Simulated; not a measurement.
Runs of the program on SbPd. Symmetry: P6_3/mmc, No. 194, hexagonal system. The conventional cell has a = 4.075 Å, b = 4.075 Å, c = 5.591 Å, α = 90.00°, β = 90.00°, γ = 120.00°. Around Sb (site symmetry -6m2) lie 6 Pd at 2.74 Å. Pd (site symmetry -3m) is surrounded by 6 Sb at 2.74 Å and 2 Pd at 2.80 Å.

| task | level | U | cell | cutoff (eV) | points for each segment of the path | hubbard projectors | double counting | gap on the mesh (eV) | pressure (GPa) | relaxed volume (Å³/atom) |
| --- | --- | --- | --- | --- | --- | --- | --- | --- | --- | --- |
| relaxation of cell and atoms | r2SCAN | - | relaxed | 500 | - | - | - | none | 0.0 | 20.64 |
| band structure | PBEsol+U | Pd d U = 3 eV | as given | 420 | 14 | ortho-atomic (the default) | fll (the default) | none | 0.7 | - |
| band structure | PBEsol | - | as given | 420 | 14 | - | - | none | (a) | - |
| band structure | PBEsol+U | Pd d U = 5 eV | as given | 420 | 14 | ortho-atomic (the default) | fll (the default) | none | 1.1 | - |
| relaxation of cell and atoms | PBEsol | - | relaxed | 420 | - | - | - | none | 0.0 | (b) |
| band structure | PBEsol+U | Pd d U = 6 eV | as given | 420 | 14 | ortho-atomic (the default) | fll (the default) | none | 1.3 | - |
| band structure | PBEsol+U | Pd d U = 8 eV | as given | 420 | 14 | ortho-atomic (the default) | fll (the default) | none | 1.9 | - |

Alike in all rows: potentials or basis built-in PAW; no spin polarisation; k mesh 8 × 8 × 5; smearing fermi-dirac 0.05 eV.

Problem. Estimate the missing entries.

Solution. (a) 0.5; (b) 20.19.

Caveats: the PAW data sets come from PBE, with cores solved anew for the run's functional, which leaves a small shift of forces and pressure; U without spin polarisation on a metal has little footing (some runs); the U is typed as a test and isn't derived for this compound (some runs); the plane-wave basis is chosen anew once the cell has moved, so the energies of steps on either side of that aren't comparable (some runs).

A k mesh can miss the band edges, and the runs leave out spin-orbit coupling on Pd, Sb.

A gap of «none» marks a metal or a gap under the smearing width.

Not every run made on this cell is shown here.

Wall times with 4 atoms in the input: PBEsol band structure, 9.2 s on 2 threads; PBEsol+U band structure (4 runs), 37 to 54 s each on one thread; PBEsol cell relaxation, 51 s on one thread; r2SCAN cell relaxation, 69 s on one thread. They ran on AMD EPYC 7R13 (Zen 3) or Intel Xeon at 2.3 GHz. Launch command of the longest: `dft run input.yaml --threads 1 --pin off --max-ram 3584MiB --backend cpu --events-out ev --progress --plain --runs-dir out`. Each time covers all that its run computed. The hosts were shared, and the program was a development build.
